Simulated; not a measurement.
**MoPd: pressure against volume**

MoPd, P-6m2, a = 2.759 Å, c = 4.556 Å. The structure is a Materials Project entry; whether it is the stable form wasn't checked. The program: r2SCAN, PAW, 500 eV, Γ-centred 18×18×10 mesh on 2 atoms, Gaussian smearing 0.10 eV; no spin polarisation. Shape and atoms are relaxed at each volume; pressure is positive in compression.

| V (Å³/atom) | P (GPa) |
| --- | --- |
| 14.116 | ? |
| 14.567 | 7.90 |
| 15.017 | -0.01 |
| 15.468 | -6.67 |
| 15.918 | -12.27 |

Question: Take V0 = 15.017 Å³/atom, count pressures from its P0 = -0.01 GPa, fit the third-order Birch–Murnaghan form to the other rows, and predict the missing pressure.

Answer: With the Eulerian strain f = ½[(V0/V)^(2/3) − 1] and y = (P − P0)/[3f(1 + 2f)^(5/2)], the form is the line y = B0 + 1.5 B0 (B0′ − 4) f. Rows (f, y): 0.01024, 244.8; -0.00977, 238.7; -0.01905, 236.4. Means f = -0.006193, y = 239.97; Σ(Δf)² = 0.0004481, ΣΔfΔy = 0.1298; the slope is their ratio. y = 241.8 + 289.7 f GPa, so B0 = 241.8 GPa and B0′ = 4 + 2 × (289.7)/(3 × 241.8) = 4.80. At V = 14.116, f = 0.02106, y = 247.90 and P = 17.35 GPa. The run gave 17.29 GPa, so the fit is 0.06 GPa too high, a small miss on the scale of the series. The form still works here, 33 % of the fitted range beyond its end.

Cost: 4 of the runs behind this (r2SCAN fixed-volume relaxation; inputs of 2 atoms) took 64 to 94 s of wall time each, on one thread of Arm Neoverse V1. Launch command: `dft run input.yaml --threads 1 --pin off --max-ram 2560MiB --backend cpu --events-out ev --progress --plain --runs-dir out`. The hosts were shared with other jobs. The program was a development build.
